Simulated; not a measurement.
The cell below derives from a database structure.

Input and command of a plane-wave DFT calculation:

```yaml
crystal:
  lattice:
    - [5.543280864, 0.0, 0.0]
    - [0.0, 5.543280864, 0.0]
    - [0.0, 0.0, 3.9842169724]
  atoms:
    - { symbol: Na, position: [0.0, 0.5, 0.5] }
    - { symbol: Na, position: [0.5, 0.0, 0.5] }
    - { symbol: Ta, position: [0.0, 0.0, 0.0] }
    - { symbol: Ta, position: [0.5, 0.5, 0.0] }
    - { symbol: O, position: [0.0, 0.0, 0.5] }
    - { symbol: O, position: [0.5, 0.5, 0.5] }
    - { symbol: O, position: [0.2969907183, 0.7969907183, 0.0] }
    - { symbol: O, position: [0.2030092817, 0.2969907183, 0.0] }
    - { symbol: O, position: [0.7030092817, 0.2030092817, 0.0] }
    - { symbol: O, position: [0.7969907183, 0.7030092817, 0.0] }
basis:
  ecutwfc: 420
kpoints:
  mp_grid: { grid: [6, 6, 8] }
hamiltonian:
  xc: pbe
scf:
  occupations: { method: fixed }
output:
  forces: true
  stress: true
  eigenvalues: true
  write_density: true
  write_potential: true
  elf: true
  volumetric_format: npy
relax:
  adjacent_minimum: "off"
  f_tol: 0.001
  max_steps: 60
  cell: { stress_tol: 0.01 }
```

```bash
dft run input.yaml --threads 1 --pin off --max-ram 2560MiB --backend cpu --events-out ev --progress --plain --runs-dir out
```

Processor: Intel(R) Xeon(R) Processor @ 2.50GHz (Skylake/Cascade Lake), 1 thread, on a host shared with other jobs.

Problem. Estimate time, memory and problem size.

Solution. About 4.4 min, peak memory 0.55 GiB. It solves 50 bands at 50 k points (after reduction by symmetry) with about 2417 plane waves (on the last cell), in 49 SCF iterations over 7 ionic steps.
